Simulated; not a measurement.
Rb3SiF7 — ⁸⁵Rb NMR of the central transition

Cell: a Materials Project structure (computed, not necessarily an observed phase), taken as it stands.

Space group P4/mbm (No. 127); a = 7.8929, c = 5.7895 Å.

```csv
site,Wyckoff,site symmetry,x,y,z
Rb1,4h,m.2m,0.1935,0.6935,0.5000
Rb5,2a,4/m..,0.5000,0.5000,0.0000
Si,2d,m.mm,0.0000,0.5000,0.0000
F9,8k,..m,0.3929,0.8929,0.7911
F17,2b,4/m..,0.0000,0.0000,0.5000
F19,4g,m.2m,0.8479,0.3479,0.0000
```

One atom of each set is listed.

All values are calculated (DFT, r2SCAN, plane waves and PAW, scalar-relativistic, 500 eV cutoff, Γ-centred 3×3×4 k-points, Fermi–Dirac smearing 0.02 eV), not measured.

⁸⁵Rb has I = 5/2 and Q = 276.0 mb (Pyykkö 2018); at 14.1 T its Larmor frequency is ν₀ = 58.2 MHz. Only the quadrupole interaction is simulated: positions count from each site's isotropic chemical shift, and shift anisotropy, dipolar and J coupling are left out.

(1) Give C_Q, η, the quadrupolar product P_Q = |C_Q|(1 + η²/3)^½, the second-order isotropic shift and the breadth of the pattern (static powder) for each Rb site.

Results:

(1) 

```json
{"site": "Rb1", "first shell": "10 F at 2.79–2.99 Å", "C_Q (MHz)": "-6.81", "η": "0.68", "P_Q (MHz)": "7.32", "δ_QIS (ppm)": "-95.1", "breadth (kHz)": "40.4"}
{"site": "Rb5", "first shell": "14 F at 2.89–3.43 Å", "C_Q (MHz)": "-19.4", "η": "0.00", "P_Q (MHz)": "19.4", "δ_QIS (ppm)": "-667", "breadth (kHz)": "202"}
```

δ_QIS = −(ν_Q²/30ν₀²)[I(I+1) − 3/4](1 + η²/3) × 10⁶ ppm with ν_Q = 3|C_Q|/[2I(2I−1)]; it falls as 1/B₀² in ppm, and the breadth as 1/B₀ in kHz.

An axis of threefold or higher order runs through Rb5, so V_zz lies along it and η is zero.

Without spin–orbit coupling (the program notes it for Rb) the gradients can shift by some per cent, and by up to a factor of two, as the program warns.

Run time: a run of the calculation behind this (22 atoms in its input) took 66 s on one thread of Intel Xeon Platinum 8488C (Sapphire Rapids). Command: `dft run input.yaml --threads 1 --pin off --max-ram 2560MiB --backend cpu --events-out ev --progress --plain --runs-dir out`. The host was shared with other jobs. The program was a development build.
